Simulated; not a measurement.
NdGa2: single point with PBE

The system is NdGa2.

```
Nd Ga
1.0
     4.27500    0.00000    0.00000
    -2.13750    3.70226    0.00000
     0.00000    0.00000    4.27500
Nd Ga
1 2
Cartesian
  0.0000 0.0000 0.0000
  2.1375 1.2341 2.1375
  0.0000 2.4682 2.1375
```

```yaml
Program: an electronic-structure code
Task: single point
Functional: PBE
Potentials_or_basis: built-in PAW
Cutoff: "420 eV (not typed: the program's choice for these potentials)"
k_mesh: 7 × 7 × 6
Occupations: fermi-dirac, width 0.05 eV
Spin: collinear spin, ferromagnetic start
Starting_moments: "[3.0, 0.0, 0.0] μB"
```

| Quantity | Value |
| --- | --- |
| Pressure | 1.7 GPa |
| Band gap on the k mesh | none (metal or under the smearing width) |
| Net moment | 3.47 μB per cell |
| Absolute moment | 3.54 μB per cell |
| Site moments | Nd +3.29; Ga -0.01 μB |

Stress tensor (GPa, compression positive):
```
1.64 0.00 0.00
0.00 1.64 0.00
0.00 0.00 1.80
```

Levels at points of the mesh, in eV from the Fermi level:
Spin up:
```
            k point  band 20  band 21  band 22  band 23  band 24  band 25
 (0.00, 0.00, 0.00)    -0.66    -0.38    -0.22    -0.01     0.31     0.31
(0.00, 0.00, -0.50)    -0.02     0.08     0.08     0.29     0.95     0.95
```
Spin down:
| k point | band 16 | band 17 | band 18 | band 19 | band 20 | band 21 |
| --- | --- | --- | --- | --- | --- | --- |
| (0.00, 0.00, 0.00) | -0.53 | -0.53 | 0.11 | 0.26 | 0.56 | 1.62 |
| (0.00, 0.00, -0.50) | -3.51 | 0.40 | 0.40 | 1.28 | 1.28 | 1.51 |

Run time: 38 s on 2 threads of Arm Neoverse V2 (shared host), peak memory 0.47 GiB.

Caveat: the magnetic or orbital state may not be the lowest; spin-orbit coupling is left out, which moves the levels of the heavy elements; without U or exact exchange the f levels are misplaced, which can close gaps and shift moments and volumes. The state reached can hang on the start; a lower one may exist.
